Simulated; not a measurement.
**CrBr2 under changes of volume**

One of the cells (29.557 Å³/atom); the others are scaled copies at fixed shape and fractional positions:

```
Br Cr
1.0
     3.74467   -1.83106    0.00000
     3.74467    1.83106    0.00000
    -0.72685    0.00000    6.46595
Br Cr
2 1
Direct
  0.35423 0.35423 0.76677
  0.64577 0.64577 0.23323
  0.00000 0.00000 0.00000
```

The cell is a database's computed one.

```yaml
Program: an electronic-structure code
Functional: PBE
Potentials_or_basis: built-in PAW
Cutoff: "420 eV (not typed: the program's choice for these potentials)"
k_mesh: 8 × 8 × 4
Occupations: fermi-dirac, width 0.05 eV
Spin: collinear spin, ferromagnetic start
Starting_moments: "[0.0, 0.0, 3.0] μB"
```

```csv
volume (Å³/atom),energy over the lowest point (meV/atom),pressure (GPa),largest force (eV/Å)
27.783,11.13,2.4,0.314
28.374,?,?,?
28.966,0.58,0.6,0.013
29.557,0.00,-0.2,0.136
30.148,2.12,-0.9,0.263
30.739,6.64,-1.5,0.380
31.330,13.31,-2.1,0.488
```

Question: What does the run at 28.374 Å³/atom give?

Answer: Energy over the lowest point 4.17 meV/atom; pressure 1.4 GPa; largest force 0.152 eV/Å.

Worked out: A Birch-Murnaghan fit of order 3 (a polynomial in V^(-2/3)) to the other rows has its minimum at 29.38 Å³/atom with B0 = V·E''(V) = 37 GPa and B' = 4.6 at fixed shape and positions, which overstates the stiffness. It gives 4.17 meV/atom at 28.374 Å³/atom, against the run's 4.17, and -dE/dV = 1.4 GPa, against 1.4.

Energies are extrapolated to zero smearing.

Caveats: this functional lacks dispersion, which binds the layers, so the pressure and a relaxed spacing across them are unreliable.

Timing: 7 timed runs behind this (PBE single point; inputs of 3 atoms) took 14 to 44 s of wall time each (median 18 s), on one thread of Intel Xeon at 2.3 GHz. Launch command: `dft run input.yaml --threads 1 --pin off --max-ram 3584MiB --backend cpu --events-out ev --progress --plain --runs-dir out`. The hosts were shared, and the program was a development build.
